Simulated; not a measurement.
**AsS2, one structure, two calculations**

Cell: a Materials Project structure (computed, not necessarily an observed phase), atoms as given.

Space group P2_1 (No. 4); a = 7.3376, b = 10.2597, c = 8.0918 Å, β = 106.51°.

```
site  Wyckoff  site symmetry       x       y       z
 As1       2a              1  0.5916  0.4692  0.0308
 As3       2a              1  0.7392  0.4621  0.5627
 As5       2a              1  0.8869  0.6788  0.3426
 As7       2a              1  0.9585  0.1695  0.1242
  S9       2a              1  0.6358  0.9641  0.8211
 S11       2a              1  0.7308  0.1733  0.2745
 S13       2a              1  0.7645  0.1420  0.8466
 S15       2a              1  0.6010  0.9957  0.2489
 S17       2a              1  0.9427  0.4630  0.3897
 S19       2a              1  0.6826  0.6781  0.0687
 S21       2a              1  0.9493  0.4614  0.8357
 S23       2a              1  0.6887  0.6778  0.5191
```

One atom of each set is listed.

First run. Level of theory: DFT, PBE, plane waves and PAW, scalar-relativistic, 420 eV cutoff, Γ-centred 5×4×5 k-points, Fermi–Dirac smearing 0.05 eV.

```tsv
site	V_zz (10²¹ V/m²)	η
As1	-16.14	0.29
As3	-16.33	0.08
As5	-15.59	0.08
As7	-16.08	0.32
S9	-22.8	0.83
S11	-22.4	0.85
S13	-22.1	0.80
S15	-21.5	0.81
S17	-17.09	0.44
S19	-17.08	0.62
S21	-16.88	0.67
S23	-17.72	0.46
```

Second run. The same atoms and settings, except that the functional is r2SCAN and the cutoff is 500 eV.

Q: What does the second run give?

A: 

| site | V_zz | η | change of V_zz |
| --- | --- | --- | --- |
| As1 | -17.84 | 0.26 | -1.70 |
| As3 | -18.11 | 0.09 | -1.78 |
| As5 | -17.53 | 0.08 | -1.94 |
| As7 | -17.71 | 0.28 | -1.63 |
| S9 | -23.4 | 0.82 | -0.57 |
| S11 | -22.9 | 0.84 | -0.56 |
| S13 | -22.6 | 0.79 | -0.51 |
| S15 | -22.1 | 0.80 | -0.61 |
| S17 | -17.75 | 0.45 | -0.66 |
| S19 | -17.65 | 0.63 | -0.57 |
| S21 | -17.49 | 0.67 | -0.61 |
| S23 | -18.33 | 0.47 | -0.61 |

The largest change of V_zz is on As5, from -15.59 to -17.53. In per cent, |V_zz| changes by +10 to +12 on As, +2 to +4 on S (all sites that start above 0.5).

For the first run: The largest force is 0.4 eV/Å, so the atoms aren't at the calculated equilibrium and relaxing them would move these values.

Cost: of two timed runs behind this (inputs of 24 atoms), the shorter needed 5.8 min of wall time and the longer 10 min, on 2 threads of Arm Neoverse V1. Launch command: `dft run input.yaml --threads 2 --pin off --max-ram 5120MiB --backend cpu --events-out ev --progress --plain --runs-dir out`. The hosts were shared with other jobs. The program was a development build.
